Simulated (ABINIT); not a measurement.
A run of ABINIT 10.8.3 (patched build) is set up as follows.

File run.abi:

```
# Datasets
ndtset 2

# Pseudopotentials
pp_dirpath "./"
pseudos "Bi.GGA_PBE-JTH_sp.xml, Lu.GGA_PBE-JTH.xml"

# Structure
acell 3*1.0 Angstrom
rprim
     0.0000000000     3.1019669897     3.1019669897
     3.1019669897     0.0000000000     3.1019669897
     3.1019669897     3.1019669897     0.0000000000
ntypat 2
znucl 83 71
natom 2
typat 1 2
xred
            0.0            0.0            0.0
            1/2            1/2            1/2

# Plane-wave basis
ecut 17.0
pawecutdg 34.0
pawxcdev 0

# k points
ngkpt 10 10 10
nshiftk 1
shiftk 0.0 0.0 0.0

# Exchange and correlation
ixc -116133

# Bands and occupations
nband 23
occopt 4
tsmear 0.00499791

# SCF cycle
nstep 80

# Output
prteig 0
prtebands 0
prtwf 0
prtden 0
prtpot 0

# Dataset 1: ground state
kptopt1 1
tolvrs1 1.0e-11
prtwf1 1
tolwfr1 1.0e-14
nbdbuf1 4
nline1 6

# Dataset 2: response at q = 0 to atomic displacements
rfphon2 1
rfatpol2 1 2
rfdir2 1 1 1
getwfk2 1
kptopt2 2
nqpt2 1
qpt2 0.0 0.0 0.0
tolvrs2 1.0e-8
```

File mrgddb.in:

```
merged_DDB
LuBi
2
runo_DS1_DDB
runo_DS2_DDB
```

Contents of anaddb.abi:

```
ddb_filepath "merged_DDB"
output_file "anaddb.abo"
outdata_prefix "ana"
asr 1
chneut 0
dipdip 0
dieflag 0
enunit 0
eivec 1
nph1l 1
qph1l 0.0 0.0 0.0 1.0
```

Potentials or basis: JTH PAW PBE v2.0 sp.

Run with:

```console
$ abinit run.abi > log 2>&1
$ mrgddb < mrgddb.in > mrgddb.log 2>&1
$ anaddb anaddb.abi > anaddb.log 2>&1
```

(1) Estimate the highest phonon frequency at Γ.

(2) Predict the band gap on the k mesh.

Answers

(1) 116 cm⁻¹.

(2) none (metal or under the smearing width).

Caveat: spin-orbit coupling is left out, which moves the levels of the heavy elements; this set keeps more shells in the core, which shifts pressures and gaps.

The PBEsol phonon run behind this took 11 min (wall time) on one thread of Arm Neoverse V2. The host was shared, so the time is rough.
